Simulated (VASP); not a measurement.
# MgTe: G0W0 on PBE, by tags set and frequency points

MgTe, F-43m (no. 216), 2 atoms in the cell. PBE, GW; PAW potentials Te_GW, Mg_GW (PBE set).

| Tags set | Frequency points | Quasiparticle gap on the mesh (eV) | Gap of the starting point on the mesh (eV) | Quasiparticle gap at the zone centre (eV) | Starting gap at the zone centre (eV) | Correction of the gap between the band edges on the mesh (eV) | Time (s) |
|---|---|---|---|---|---|---|---|
| NOMEGA = 48, OMEGAMAX left out | 48 | 3.72 | 2.40 | 3.72 | 2.40 | 1.31 | 57 |
| NOMEGA = 48, OMEGAMAX = 30 | 48 | 3.76 | 2.40 | 3.76 | 2.40 | 1.36 | 57 |
| NOMEGA = 96, OMEGAMAX left out | 96 | 3.71 | 2.40 | 3.71 | 2.40 | 1.30 | 62 |
| NOMEGA = 96, OMEGAMAX = 30 | 96 | 3.71 | 2.40 | 3.71 | 2.40 | 1.30 | 59 |
| NOMEGA = 96, OMEGAMAX = 20 | 96 | 3.70 | 2.40 | 3.70 | 2.40 | 1.30 | 59 |
| NOMEGA = 96, OMEGAMAX = 60 | 96 | 3.76 | 2.40 | 3.76 | 2.40 | 1.36 | 57 |
| NOMEGA = 200, OMEGAMAX left out | 200 | 3.70 | 2.40 | 3.70 | 2.40 | 1.30 | 75 |
| NOMEGA = 200, OMEGAMAX = 30 | 200 | 3.69 | 2.40 | 3.69 | 2.40 | 1.29 | 72 |

Limits: spin-orbit coupling is left out, which can change the gap by several tenths of an eV or more with Te; the gaps are those between levels on the mesh, so a band edge that lies off it isn't seen.

## Input of the first row

INCAR.step1:
```
  PREC = Accurate
  ENCUT = 300
  ISMEAR = 0
  SIGMA = 0.05
  LASPH = True
  LREAL = False
  GGA = PE
  ALGO = Normal
  EDIFF = 1E-8
  NELM = 150
  LWAVE = True
  LCHARG = False
  KPAR = 4
```

INCAR.step2, as INCAR.step1 but for:
```
- ALGO = Normal
- NELM = 150
+ ALGO = Exact
+ NELM = 1
+ ISTART = 1
+ NBANDS = 228
+ LOPTICS = True
```

INCAR.step3:
```
  PREC = Accurate
  ENCUT = 300
  ISMEAR = 0
  SIGMA = 0.05
  LASPH = True
  LREAL = False
  GGA = PE
  ALGO = EVGW0
  NBANDS = 228
  NBANDSGW = 8
  ENCUTGW = 130
  NOMEGA = 48
  PRECFOCK = Fast
  ISTART = 1
  LWAVE = False
  LCHARG = False
  NELMGW = 1
  KPAR = 4
```

KPOINTS:
```
k-points
0
Gamma
  4 4 4
```

POSCAR:
```
MgTe
1.0
    0.0000000000      3.2319988239      3.2319988239
    3.2319988239      0.0000000000      3.2319988239
    3.2319988239      3.2319988239      0.0000000000
Te Mg
1 1
Direct
    0.2500000000      0.2500000000      0.2500000000
    0.0000000000      0.0000000000      0.0000000000
```

Commands (each step's output is kept before the next begins):
```
cat potpaw_PBE.64/Te_GW/POTCAR potpaw_PBE.64/Mg_GW/POTCAR > POTCAR
cp INCAR.step1 INCAR
mpirun -np 4 vasp_std > vasp.out
cp INCAR.step2 INCAR
mpirun -np 4 vasp_std > vasp.out
cp INCAR.step3 INCAR
mpirun -np 4 vasp_std > vasp.out
```

Changes of the last row against the first:
```
(step 3)
- NOMEGA = 48
+ NOMEGA = 200
+ OMEGAMAX = 30
```

VASP 6.6.1 took 57 s on 4 cores (Intel Xeon Platinum 8488C (Sapphire Rapids)), a shared host.
